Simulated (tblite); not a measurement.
# AlP at GFN1-xTB (tblite): moving one setting at a time

Aim: start from a run with usual settings and see what each changed setting does to the results.

Method: GFN1-xTB (tblite), atoms fixed, no spin polarisation, in tblite 0.8.0.

## 1. The structure to begin with

The structure is hexagonal, space group P6_3mc (No. 186). The conventional cell has a = 3.867 Å, b = 3.867 Å, c = 6.352 Å, α = 90.00°, β = 90.00°, γ = 120.00°. Around Al (site symmetry 3m) lie 4 P at 2.37 to 2.38 Å. P (site symmetry 3m) is surrounded by 4 Al at 2.37 to 2.38 Å.

As a file:

```cif
data_structure
_symmetry_space_group_name_H-M 'P 1'
_symmetry_Int_Tables_number 1
_cell_length_a 3.8666
_cell_length_b 3.8666
_cell_length_c 6.3519
_cell_angle_alpha 90.000
_cell_angle_beta 90.000
_cell_angle_gamma 120.000
_cell_volume 82.24
loop_
_atom_site_label
_atom_site_type_symbol
_atom_site_fract_x
_atom_site_fract_y
_atom_site_fract_z
_atom_site_occupancy
Al1 Al 0.33333 0.66667 0.00016 1
Al2 Al 0.66667 0.33333 0.50016 1
P1 P 0.33333 0.66667 0.37484 1
P2 P 0.66667 0.33333 0.87484 1
```

The structure type (database structure) is imposed and need not be the compound's stable one.

## 2. The reference run

Contents of run.py:

```python
import json
from ase import Atoms
from ase.build import make_supercell
from ase.units import Bohr, GPa, Hartree
from tblite.interface import Calculator

atoms = Atoms(['Al', 'Al', 'P', 'P'],
              cell=[[3.8666283, 0.0, 0.0], [-1.93331415, 3.34859833, 0.0], [0.0, 0.0, 6.35185025]],
              scaled_positions=[[0.333333333, 0.666666667, 0.000159263], [0.666666667, 0.333333333, 0.500159263], [0.333333333, 0.666666667, 0.374840737], [0.666666667, 0.333333333, 0.874840737]],
              pbc=True)
cluster = make_supercell(atoms, [[3, 0, 0], [0, 3, 0], [0, 0, 2]])
calc = Calculator('GFN1-xTB', cluster.numbers, cluster.positions / Bohr, lattice=cluster.cell[:] / Bohr, periodic=cluster.pbc)
calc.set('temperature', 0.02 / Hartree)
calc.set('max-iter', 150)
res = calc.singlepoint()
levels = res.get('orbital-energies') * Hartree
nv = round(res.get('orbital-occupations').sum() / 2)
cells = len(cluster) // len(atoms)
out = {'energy_per_cell': res.get('energy') * Hartree / cells, 'homo': levels[nv - 1], 'lumo': levels[nv],
       'stress': (-res.get('virial') * Hartree / cluster.get_volume() / GPa).tolist(), 'charges': res.get('charges')[:len(atoms)].tolist(), 'electrons': 2 * nv / cells}
json.dump(out, open('results.json', 'w'))
for key, value in out.items():
    print(key, value)
```

Command:

```bash
python run.py
```

The log of the run:

```text
------------------------------------------------------------
  cycle        total energy    energy error   density error
------------------------------------------------------------
      1     -142.6358993502  -1.4273275E+02   4.6806931E-01
      2     -141.7711405508   8.6475880E-01   2.2795299E-01
      3     -141.1354287776   6.3571177E-01   3.1233357E-01
      4     -143.7475475699  -2.6121188E+00   1.2068337E-02
      5     -143.7515497932  -4.0022233E-03   2.1476922E-03
      6     -143.7515159176   3.3875536E-05   8.4839347E-04
      7     -143.7516023480  -8.6430374E-05   3.3775624E-04
      8     -143.7516055577  -3.2096430E-06   4.3679038E-05
      9     -143.7516057406  -1.8291453E-07   7.1152920E-06
------------------------------------------------------------

 total:                                   6.550 sec
energy_per_cell -217.31557974608825
homo -9.815052173449388
lumo -9.307848195769926
stress [[4.493095583306103, -6.885308607333668e-05, 3.6327802052862476e-07], [-6.885308607392988e-05, 4.493016231917291, -2.0973877986769967e-07], [3.632780205680709e-07, -2.0973878008757078e-07, 2.423406253664111]]
charges [0.14956689811984966, 0.1495662887670273, -0.14955495823715143, -0.14956876714030076]
electrons 16.0
```

It took 7.2 s on 1 thread of Arm Neoverse V1, shared host; peak memory 0.15 GiB.

Gap 0.51 eV; pressure 3.8 GPa. The 72 atoms of the cluster fold only a few k-points onto the zone centre, so gap and energy may not be converged in the cluster's size.

## 3. Change: temperature = 0.3

Edit run.py of step 2 so:

```diff
@@ -12,3 +12,3 @@
 calc = Calculator('GFN1-xTB', cluster.numbers, cluster.positions / Bohr, lattice=cluster.cell[:] / Bohr, periodic=cluster.pbc)
-calc.set('temperature', 0.02 / Hartree)
+calc.set('temperature', 0.3 / Hartree)
 calc.set('max-iter', 150)
```

Command:

```bash
python run.py
```

The log of the run:

```text
------------------------------------------------------------
  cycle        total energy    energy error   density error
------------------------------------------------------------
      1     -142.7176492194  -1.4281450E+02   4.6147481E-01
      2     -142.0115854859   7.0606373E-01   2.2495474E-01
      3     -141.2458550472   7.6573044E-01   3.0612115E-01
      4     -143.7862747586  -2.5404197E+00   7.1985937E-03
      5     -143.7865554977  -2.8073912E-04   1.5076564E-03
      6     -143.7863110222   2.4447553E-04   1.2396382E-03
      7     -143.7865567739  -2.4575175E-04   8.1618655E-05
      8     -143.7865569712  -1.9729336E-07   7.5566532E-05
      9     -143.7865575182  -5.4697387E-07   5.3441783E-06
------------------------------------------------------------

 total:                                   6.582 sec
energy_per_cell -217.3684178745939
homo -9.79368213345699
lumo -9.237526251871559
stress [[5.93816116832708, -6.304003515395752e-05, 3.3261886073604417e-07], [-6.304003515462223e-05, 5.938088513884634, -1.9203773574227631e-07], [3.326188607805856e-07, -1.9203773574757032e-07, 3.776713276924959]]
charges [0.14358542413775652, 0.14358647441236724, -0.14356766605291799, -0.14359093205572396]
electrons 16.0
```

It took 7.3 s on 1 thread of Arm Neoverse V1, shared host; peak memory 0.15 GiB.

Against the reference run the gap moves by +0.05 eV and the energy by -13.2 meV/atom. At a high electronic temperature the free energy holds a large −TS term.

## 4. Change: accuracy = 0.01

Edit run.py of step 3 so:

```diff
@@ -12,4 +12,5 @@
 calc = Calculator('GFN1-xTB', cluster.numbers, cluster.positions / Bohr, lattice=cluster.cell[:] / Bohr, periodic=cluster.pbc)
-calc.set('temperature', 0.3 / Hartree)
+calc.set('temperature', 0.02 / Hartree)
 calc.set('max-iter', 150)
+calc.set('accuracy', 0.01)
 res = calc.singlepoint()
```

Command:

```bash
python run.py
```

The log of the run:

```text
------------------------------------------------------------
  cycle        total energy    energy error   density error
------------------------------------------------------------
      1     -142.6358993502  -1.4273275E+02   4.6806931E-01
      2     -141.7711405508   8.6475880E-01   2.2795299E-01
      3     -141.1354287776   6.3571177E-01   3.1233357E-01
      4     -143.7475475699  -2.6121188E+00   1.2068337E-02
      5     -143.7515497932  -4.0022233E-03   2.1476922E-03
      6     -143.7515159176   3.3875536E-05   8.4839347E-04
      7     -143.7516023480  -8.6430374E-05   3.3775624E-04
      8     -143.7516055577  -3.2096430E-06   4.3679038E-05
      9     -143.7516057406  -1.8291453E-07   7.1152920E-06
     10     -143.7516057417  -1.1512498E-09   4.8892014E-06
     11     -143.7516057423  -5.9853278E-10   1.8738378E-06
     12     -143.7516057424  -8.2366114E-11   3.4969235E-07
     13     -143.7516057424  -5.9685590E-12   8.0790494E-08
------------------------------------------------------------

 total:                                   7.153 sec
energy_per_cell -217.31557974886712
homo -9.815056849282135
lumo -9.307876680159145
stress [[4.493135309895969, -6.884329525084912e-05, 3.6322110716208863e-07], [-6.884329525146271e-05, 4.493055969812667, -2.0970570650350246e-07], [3.632211075438273e-07, -2.0970570650369278e-07, 2.4234693746634686]]
charges [0.1495552252358346, 0.14955475999341455, -0.1495561356296246, -0.1495569904871304]
electrons 16.0
```

Run time: 7.8 s. Hardware: 1 thread of Arm Neoverse V1, shared host; peak memory 0.15 GiB.

Against the reference run the gap moves by 0.00 eV and the energy by 0.0 meV/atom.

## 5. Change: accuracy = 10.0

Edit run.py of step 4 so:

```diff
@@ -14,3 +14,3 @@
 calc.set('max-iter', 150)
-calc.set('accuracy', 0.01)
+calc.set('accuracy', 10.0)
 res = calc.singlepoint()
```

Command:

```bash
python run.py
```

The log of the run:

```text
------------------------------------------------------------
  cycle        total energy    energy error   density error
------------------------------------------------------------
      1     -142.6358948292  -1.4273275E+02   4.6806946E-01
      2     -141.7711365528   8.6475828E-01   2.2795295E-01
      3     -141.1354300869   6.3570647E-01   3.1233352E-01
      4     -143.7475451894  -2.6121151E+00   1.2068409E-02
      5     -143.7515474626  -4.0022732E-03   2.1476933E-03
      6     -143.7515135854   3.3877116E-05   8.4840181E-04
      7     -143.7516000181  -8.6432705E-05   3.3775710E-04
      8     -143.7516032278  -3.2096210E-06   4.3678979E-05
------------------------------------------------------------

 total:                                   6.269 sec
energy_per_cell -217.3155759473537
homo -9.81505786549078
lumo -9.307874225281116
stress [[4.49318273582828, -6.901511010118948e-05, 3.6285820843615904e-07], [-6.901511010172132e-05, 4.4931031973506395, -2.0949677555779287e-07], [3.628582084909311e-07, -2.0949677566526917e-07, 2.4235257525358547]]
charges [0.14952747480227513, 0.14950011423256063, -0.1496030366905402, -0.14967289516421103]
electrons 16.0
```

It took 7 s on 1 thread of Arm Neoverse V1, shared host; peak memory 0.15 GiB.

Against the reference run the gap moves by 0.00 eV and the energy by 0.0 meV/atom.

## 6. Change: max-iter = 2

Edit run.py of step 5 so:

```diff
@@ -13,4 +13,3 @@
 calc.set('temperature', 0.02 / Hartree)
-calc.set('max-iter', 150)
-calc.set('accuracy', 10.0)
+calc.set('max-iter', 2)
 res = calc.singlepoint()
```

Command:

```bash
python run.py
```

The log of the run:

```text
[... start of the log left out ...]
------------------------------------------------------------
  cycle        total energy    energy error   density error
------------------------------------------------------------
      1     -142.6358993502  -1.4273275E+02   4.6806931E-01
      2     -141.7711405508   8.6475880E-01   2.2795299E-01
------------------------------------------------------------

 total:                                   5.688 sec
tblite.exceptions.TBLiteRuntimeError: SCF not converged in 2 cycles
```

It took 6.4 s on 1 thread of Arm Neoverse V1, shared host; peak memory 0.15 GiB.

The run did not converge.

## 7. Change: cluster = 1x1x1

Edit run.py of step 6 so:

```diff
@@ -10,6 +10,6 @@
               pbc=True)
-cluster = make_supercell(atoms, [[3, 0, 0], [0, 3, 0], [0, 0, 2]])
+cluster = make_supercell(atoms, [[1, 0, 0], [0, 1, 0], [0, 0, 1]])
 calc = Calculator('GFN1-xTB', cluster.numbers, cluster.positions / Bohr, lattice=cluster.cell[:] / Bohr, periodic=cluster.pbc)
 calc.set('temperature', 0.02 / Hartree)
-calc.set('max-iter', 2)
+calc.set('max-iter', 150)
 res = calc.singlepoint()
```

Command:

```bash
python run.py
```

The log of the run:

```text
------------------------------------------------------------
  cycle        total energy    energy error   density error
------------------------------------------------------------
      1     -6.327636902340  -6.3330175E+00   9.5045968E-01
      2     -6.589889817664  -2.6225292E-01   4.4983048E-01
      3     -7.198509514263  -6.0861970E-01   1.2345788E-01
      4     -7.203013324318  -4.5038101E-03   8.4748073E-02
      5     -7.202936535068   7.6789250E-05   7.3002295E-03
      6     -7.202899211528   3.7323540E-05   7.4944836E-03
      7     -7.203016558806  -1.1734728E-04   1.2135330E-03
      8     -7.203016732753  -1.7394777E-07   7.8802259E-04
      9     -7.203016897287  -1.6453389E-07   2.3016700E-05
     10     -7.203016898042  -7.5448181E-10   2.2412196E-05
     11     -7.203016898339  -2.9730707E-10   9.2992278E-06
------------------------------------------------------------

 total:                                   0.340 sec
energy_per_cell -196.0040733607434
homo -9.482560712246054
lumo -9.468282318656486
stress [[96.44976017871976, -0.00026876747446517597, 1.6440086030827185e-06], [-0.0002687674744675859, 96.44944844146862, -9.491680371146395e-07], [1.6440086058190364e-06, -9.49168039269969e-07, 56.67321616601868]]
charges [0.2640254208398541, 0.2640344873610716, -0.26403208468013734, -0.2640278235208244]
electrons 16.0
```

It took 1 s on 1 thread of Arm Neoverse V1, shared host; peak memory 0.092 GiB.

Against the reference run the gap moves by -0.49 eV and the energy by +5327.9 meV/atom. One cell at the zone centre alone can't describe the crystal.

## 8. What moved

| change | ends | gap (eV) | energy (meV/atom) | pressure (GPa) | time |
| --- | --- | --- | --- | --- | --- |
| none | converged | 0.51 | 0 | 3.8 | 7.2 s |
| temperature = 0.3 | converged | +0.05 | -13.2 | +1.4 | 7.3 s |
| accuracy = 0.01 | converged | 0.00 | 0.0 | 0.0 | 7.8 s |
| accuracy = 10.0 | converged | 0.00 | 0.0 | 0.0 | 7 s |
| max-iter = 2 | not converged | – | – | – | 6.4 s |
| cluster = 1x1x1 | converged | -0.49 | +5327.9 | +79.4 | 1 s |

The first row holds values, the others changes from it. Keys are the program's: temperature in eV (tblite) or K (CP2K), cutoffs in Ry, CUTOFP in Å. Among the numerical settings, cluster = 1x1x1 moves the energy most (+5327.9 meV/atom). 1 of the 5 changes gave no result. The changed runs test settings; they are no properties of the crystal.
